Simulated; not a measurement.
Input and command of a calculation (plane waves; scalar-relativistic PAW potentials unless the input names others):

```yaml
crystal:
  lattice:
    - [4.138527753, 0.0, 0.0]
    - [-2.0692638765, 8.634798481, 0.0]
    - [0.0, 0.0, 25.3591464686]
  atoms:
    - { symbol: In, position: [1.010582964, 1.0215978977, 0.3034595394] }
    - { symbol: In, position: [0.2915328893, 0.5822320508, 0.3598704718] }
    - { symbol: Se, position: [0.5737753908, 0.1469225748, 0.3813203643] }
    - { symbol: Se, position: [0.8924050594, 0.7841623915, 0.387761264] }
    - { symbol: In, position: [0.1564918603, 0.3130729935, 0.4316473882] }
    - { symbol: In, position: [0.4601428457, 0.9198908953, 0.460148462] }
    - { symbol: Se, position: [0.7463711017, 0.4924708852, 0.4896703053] }
    - { symbol: Se, position: [0.0505229749, 0.1013172154, 0.5103300769] }
    - { symbol: In, position: [0.3367520909, 0.6738989342, 0.5398515044] }
    - { symbol: In, position: [0.6404019869, 0.2807148418, 0.5683529435] }
    - { symbol: Se, position: [0.9044894725, 0.8096265939, 0.6122383702] }
    - { symbol: Se, position: [0.2231191433, 0.4468664816, 0.6186792581] }
    - { symbol: In, position: [0.505361196, 0.0115560592, 0.6401299961] }
    - { symbol: In, position: [0.7863114604, 0.5721910572, 0.6965400559] }
basis:
  ecutwfc: 420
kpoints:
  mp_grid: { grid: [9, 4, 1] }
hamiltonian:
  xc: pbe
  dispersion: d3bj
scf:
  occupations: { method: fermi_dirac, width: 0.3 }
  n_extra_bands: 0
  max_iter: 75
output:
  forces: true
  eigenvalues: true
efield:
  axis: 3
  dipole_correction: true
  ramp_width: 0.04
```

```bash
dft run input.yaml --threads 2 --pin off --max-ram 5120MiB --backend cpu --events-out ev --progress --plain --runs-dir out
```

Question: What will the program do with this input?

Answer: The program refuses it, because of too few bands (scf.n_extra_bands: not typed → 0). Also changed, but not at fault: scf.occupations: {"method": "gaussian", "width": 0.05} → {"method": "fermi_dirac", "width": 0.3}. With the sound run's settings it is accepted.

Abridged log:
```
Error: inconsistent input (scf.n_extra_bands, scf.occupations.method): n_bands = 100 leaves no empty band above the 100 bands per channel that the deck's 200 electrons occupy, and the occupations search for the Fermi level (a smearing at a finite width, or tetrahedra): a level found among occupied bands alone can fill a metal as an insulator; raise scf.n_extra_bands until at least 101 bands are solved (omitted, it auto-derives to 140) (see scf.n_extra_bands in the input reference)
```